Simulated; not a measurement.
## Relaxing ZrAl

The calculation used an electronic-structure code, DFT PBE, scalar-relativistic, plane waves, PAW. Cutoff 420 eV, Γ-centred k mesh, Gaussian smearing, no spin polarisation in the final step.

This is the end of a relaxation of cell and atoms.

```
CELL_PARAMETERS angstrom
1.68212 -5.46333 0.00000
1.68212 5.46333 0.00000
0.00000 0.00000 4.29279
ATOMIC_POSITIONS crystal
Zr 0.15972 0.84028 0.75000
Zr 0.84028 0.15972 0.25000
Al 0.42858 0.57142 0.75000
Al 0.57142 0.42858 0.25000
```

Formation energies are uncorrected and refer to the elements' standard structures at the same level.

Task: What space group does it have?

Result: Cmcm (No. 63). Conventional cell: a = 3.364 Å, b = 10.927 Å, c = 4.293 Å. Zr has 7 Al at 2.89–3.03 Å and 6 Zr at 3.36–3.37 Å; around Al lie 2 Al at 2.65 Å, 7 Zr at 2.89–3.03 Å and 2 Al at 3.36 Å.

Task: What is its formation energy per atom?

Result: -0.47 eV/atom.

Task: Is it a metal?

Result: Yes, bands cross the Fermi level on the 14×14×12 mesh.

The final run used a 14×14×12 mesh on its 4-atom cell and 0.10 eV smearing. The k mesh leaves about 4 meV/atom of noise in metals.

Cost: 2 runs of about 2.5 core-minutes in all, on Arm Neoverse V2 (shared hosts).